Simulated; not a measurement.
YbNi2:

```
CELL_PARAMETERS angstrom
0.00000 3.54950 3.54950
3.54950 0.00000 3.54950
3.54950 3.54950 0.00000
ATOMIC_POSITIONS crystal
Yb 0.75000 0.75000 0.75000
Yb 0.50000 0.50000 0.50000
Ni 0.12500 0.62500 0.12500
Ni 0.12500 0.12500 0.62500
Ni 0.62500 0.12500 0.12500
Ni 0.12500 0.12500 0.12500
```

Base run:

| Property | Result |
| --- | --- |
| Program | unnamed code |
| Functional | RPBE |
| Potentials or basis | built-in PAW |
| Cutoff | 420 eV (not typed: the program's choice for these potentials) |
| k mesh | 7 × 7 × 7 |
| Occupations | fermi-dirac, width 0.05 eV |
| Spin | collinear spin, ferromagnetic start |
| Starting moments | [1.0, 1.0, 1.0, 1.0, 1.0, 1.0] μB |

Its results: band gap on the k mesh none (metal or under the smearing width); pressure 6.1 GPa; net moment 0.25 μB per cell.

Q: After a change of settings the same cell gave: band gap on the k mesh none (metal or under the smearing width); pressure 7.7 GPa; net moment 0.00 μB per cell. Which change was it?
A. functional from RPBE to revPBE
B. functional from RPBE to BLYP
C. functional from RPBE to PBEsol
D. functional from RPBE to PBE; occupations from fermi-dirac, width 0.05 eV to gaussian, width 0.012 eV

A: B.

Caveats: spin-orbit coupling is left out, which moves the levels of the heavy elements; without U or exact exchange the f levels are misplaced, which can close gaps and shift moments and volumes; the PAW data sets come from PBE, with cores solved anew for the run's functional, which leaves a small shift of forces and pressure; the starting moments weren't kept.

Wall-clock times with 6 atoms in the input: PBE single point, 60 s; BLYP band structure, 2 min; PBEsol band structure, 2.3 min; RPBE band structure, 2.4 min; revPBE band structure, 3 min. They ran on 2 threads of Intel Xeon at 2.5 GHz (Skylake/Cascade Lake). Launch command: `dft run input.yaml --threads 2 --pin off --max-ram 5632MiB --backend cpu --events-out ev --progress --plain --runs-dir out`. This isn't a like-for-like benchmark. The hosts were shared with other jobs. The program was a development build.
